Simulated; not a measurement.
**CaF₂: how the free axis answers a strain**

CaF₂, Pnma, a = 5.796 Å, b = 3.479 Å, c = 6.836 Å. This isn't the usual stable structure of the compound. The program: LDA, PAW, 420 eV, Γ-centred 4×8×4 mesh on 12 atoms, Gaussian smearing 0.02 eV; no spin polarisation. Series: uniaxial strain along c, with a, b and atoms relaxed; x is the strain in per cent. y is the change of a in per cent of 5.796 Å.

| x (%) | y (%) |
| --- | --- |
| -4.0 | 1.18 |
| -2.0 | ? |
| 0.0 | 0.00 |
| 2.0 | -0.57 |
| 4.0 | -1.14 |

**Question.** Fit y = c1 x + c2 x² to the other rows, say what c1 measures, and predict the missing y.

**Answer.** Least squares on the rows shown. y = −0.2897 x + 0.001284 x². So −c1 = 0.290 is Poisson's ratio for this pair of axes. Along b the same runs (not shown) give 0.36. At x = -2.0 the fit asked for gives 0.58 %. The run gave 0.58 %, the same to the digits shown.

Cost: 5 runs of about 8 core-minutes in all, on Oxide Virtual Turin-like Processor (Zen 5) (shared hosts).